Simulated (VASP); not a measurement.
Wanted: the native input for a VASP 6.6.1 run.

* Task: single point
* Functional: PBE
* Potentials or basis: VASP PAW PBE potentials, release 64 (Rb_sv, H)
* Cutoff: 520 eV
* k mesh: 8 × 8 × 8
* Occupations: gaussian, width 0.02 eV
* Spin: no spin polarisation
* Dipole correction: no
* Further INCAR settings: ALGO = Normal; EDIFF = 1e-06; NBANDS = 12

The structure of RbH lies in POSCAR:

```
RbH
1.0
    0.0000000000      3.0221879147      3.0221879147
    3.0221879147      0.0000000000      3.0221879147
    3.0221879147      3.0221879147      0.0000000000
Rb H
1 1
Direct
    0.0000000000      0.0000000000      0.0000000000
    0.5000000000      0.5000000000      0.5000000000
```

These files were run (other wordings do the same):

INCAR

```
SYSTEM = RbH
PREC = Accurate ; ENCUT = 520
EDIFF = 1E-6 ; ISMEAR = 0
SIGMA = 0.02 ; LREAL = .FALSE.
LASPH = .TRUE. ; NELM = 100
ALGO = Normal ; ISIF = 2
LWAVE = .FALSE. ; LCHARG = .FALSE.
GGA = PE ; NBANDS = 12
```

KPOINTS

```
Automatic mesh
0
G
  8 8 8
  0 0 0
```

Potentials or basis: VASP PAW PBE potentials, release 64 (Rb_sv, H).

Command:

```bash
$ cat potpaw_PBE.64/Rb_sv/POTCAR potpaw_PBE.64/H/POTCAR > POTCAR
$ mpirun -np 1 vasp_std > vasp.out
```

Results of the run:

The pressure is 0.0 GPa and the band gap on the k mesh is 2.92 eV, direct.

Wall time 12 s on 1 thread of Intel(R) Xeon(R) Platinum 8559C (Emerald Rapids), with other jobs on the host, peak memory 0.17 GiB.
